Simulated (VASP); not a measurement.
A run of VASP 6.6.1:

The input INCAR:

```
ALGO = Fast
EDIFF = 1E-7
ENCUT = 520
GGA = PS
ISIF = 2
ISMEAR = 0
LASPH = T
LCHARG = F
LREAL = F
LWAVE = F
NBANDS = 15
NELM = 100
PREC = Accurate
SIGMA = 0.03
```

The input KPOINTS:

```
k-points
0
Gamma
  8 8 8
```

Contents of POSCAR:

```
SrTe
1.0
    4.0879160000     -0.0408791600      0.0000000000
   -0.0408791600      4.0879160000      0.0000000000
    0.0000000000      0.0000000000      4.0879160000
Sr Te
1 1
Direct
    0.0000000000      0.0000000000      0.0000000000
    0.5000000000      0.5000000000      0.5000000000
```

Potentials or basis: VASP PAW PBE potentials, release 64 (Sr_sv, Te).

Run with:

```bash
$ cat potpaw_PBE.64/Sr_sv/POTCAR potpaw_PBE.64/Te/POTCAR > POTCAR
$ mpirun -np 1 vasp_std > vasp.out
```

Hardware: 1 thread of Intel(R) Xeon(R) Platinum 8488C (Sapphire Rapids), with other jobs on the host.

Estimate the wall time of this run.

Run time: 68 s on 1 thread of Intel(R) Xeon(R) Platinum 8488C (Sapphire Rapids), on a shared host, peak memory 0.24 GiB. Counts: scf iterations 17, k points 105.
